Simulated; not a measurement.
## Field gradients of Te2W from run to run

Cell of run 1: a structure deposited in the COD.

Space group Pmn2_1 (No. 31); a = 3.4960, b = 6.2820, c = 14.0700 Å.

| site | Wyckoff | site symmetry | x | y | z |
| --- | --- | --- | --- | --- | --- |
| Te1 | 2a | m.. | 0.5000 | 0.7059 | 0.9035 |
| Te3 | 2a | m.. | 0.0000 | 0.6441 | 0.6551 |
| Te5 | 2a | m.. | 0.5000 | 0.1483 | 0.6107 |
| Te7 | 2a | m.. | 0.0000 | 0.1998 | 0.8600 |
| W9 | 2a | m.. | 0.0000 | 0.4586 | 0.0149 |
| W11 | 2a | m.. | 0.5000 | 0.0995 | 0.0000 |

One atom of each set is listed.

Relaxed positions (PBE, cell held):

Te1 (0.5000, 0.7033, 0.9038)
Te3 (0.0000, 0.6463, 0.6565)
Te5 (0.5000, 0.1506, 0.6109)
Te7 (0.0000, 0.1969, 0.8583)
W9 (0.0000, 0.4539, 0.0152)
W11 (0.5000, 0.0987, 0.9996)

All runs are DFT with the program (plane waves and PAW, scalar-relativistic unless spin–orbit coupling is named, Γ-centred meshes, Fermi–Dirac smearing where given) in this cell.

Run 1: PBE, atoms as given; 420 eV, 12×7×3 k-points, smearing 0.02 eV.
Run 2: PBE, atoms relaxed; 420 eV, 12×7×3 k-points, smearing 0.05 eV.
Run 3: r2SCAN, at the relaxed atoms; 500 eV, 12×7×3 k-points, smearing 0.05 eV.
Run 4: PBE with spin–orbit coupling, at the relaxed atoms; 420 eV, 12×7×3 k-points, smearing 0.05 eV.
Run 5: LDA, at the relaxed atoms; 420 eV, 12×7×3 k-points, smearing 0.05 eV.
Run 6: PBEsol, at the relaxed atoms; 420 eV, 12×7×3 k-points, smearing 0.05 eV.

| run | Te1 V_zz (η) | Te5 V_zz (η) | Te7 V_zz (η) | W9 V_zz (η) | W11 V_zz (η) |
| --- | --- | --- | --- | --- | --- |
| 1 | -21.9 (0.95) | -22.4 (0.94) | -12.01 (0.96) | -17.07 (0.82) | -17.01 (0.86) |
| 2 | -21.5 (0.94) | -21.8 (0.94) | 11.33 (0.83) | -16.39 (0.75) | -16.81 (0.76) |
| 3 | -23.7 (0.87) | -23.9 (0.88) | 12.60 (0.71) | -16.62 (0.71) | -17.06 (0.72) |
| 4 | -20.8 (0.79) | -21.1 (0.78) | 10.44 (0.80) | -16.08 (0.74) | -16.40 (0.75) |
| 5 | -20.6 (0.97) | -20.9 (0.97) | 10.77 (0.83) | -16.31 (0.76) | -16.74 (0.76) |
| 6 | ? | ? | ? | ? | ? |

V_zz in 10²¹ V/m²; 5 of the 6 sets of like atoms are followed.

(1) Estimate the row of run 6.

Answers

(1) Te1: -20.8 (0.97); Te5: -21.0 (0.96); Te7: 10.96 (0.88); W9: -16.28 (0.75); W11: -16.70 (0.76). It lies nearest to run 5, from whose tensors on these sites it differs by 0.45 at most (largest principal value of the difference, on Te7). Taken one at a time, the functional (between the two that differ most) moves the tensors on these sites by up to 3.11 (largest principal value of the change, on Te1), spin–orbit coupling by 2.27 (Te5), the positions of the atoms (as given or relaxed) by 1.68 (Te7). Without a gap such differences can lie within the error of the k-mesh, so this order isn't firm. On some sites the largest principal value moves to another axis from run to run, and the sign of V_zz can flip with it. On Te7 η is near 1, so the change of sign is little more than a relabelling of axes.

In runs 1, 2, 3, 4, 5, 6 there is no gap above 0.1 eV, so the gradients can move by 10 % or more with the k-mesh. In runs 3, 5, 6 the atoms aren't at the calculated equilibrium (largest force 0.35, 0.58, 0.34 eV/Å).

Cost: 6 timed runs behind this (inputs of 12 atoms) took 45 s to 6 min of wall time each (median 73 s), on 4 threads of Intel Xeon Platinum 8375C (Ice Lake). Launch command: `dft run input.yaml --threads 4 --pin off --max-ram 8192MiB --backend cpu --events-out ev --progress --plain --runs-dir out`. The hosts were shared with other jobs. The program was a development build.
